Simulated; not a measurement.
The calculation used DFT PBE, scalar-relativistic, plane waves, PAW. All cells share a 420 eV cutoff and Γ-centred k meshes spaced at most about 0.3 Å⁻¹ (about 0.25 or finer for metals, 2π included). No spin polarisation in the final relaxations.

These are static total energies at zero pressure.

Compare these two cells of ZrN, each relaxed at this level.

A. Space group F-43m (No. 216), cubic, a = 4.968 Å. Zr has 4 N at 2.15 Å; N has 4 Zr at 2.15 Å.

B. Space group P-6m2 (No. 187), hexagonal, a = 3.137 Å, c = 2.918 Å. Zr has 6 N at 2.33 Å, 2 Zr at 2.92 Å and 6 Zr at 3.14 Å; N has 6 Zr at 2.33 Å.

Question: Which is lower in energy, and by how much?

Answer: A is lower, by 57 meV/atom. A has the zinc blende type, space group F-43m (No. 216), 15.3 Å³/atom and no gap on its mesh; B has the tungsten carbide type, space group P-6m2 (No. 187), 12.4 Å³/atom and no gap. Counting N atoms around Zr (those within 1.25 times the shortest such distance or 1.15 times the sum of covalent radii), A has Zr 4 and B has Zr 6. The lower one is the more open, so pressure narrows the difference. Both come from invented guesses. A third cell relaxed alike, in Fm-3m (a cell as deposited in COD), lies 0.33 eV/atom below the lower of the two.

Cells relaxed within their symmetry can be saddle points.

Cost: 3 of the runs behind this (PBE cell relaxation; inputs of 2 atoms) took 28 s to 2.2 min of wall time each, on one thread of AMD EPYC 7R43 (Zen 3). Launch command: `dft run input.yaml --threads 1 --pin off --max-ram 2560MiB --backend cpu --events-out ev --progress --plain --runs-dir out`. The hosts were shared with other jobs. The program was a development build.
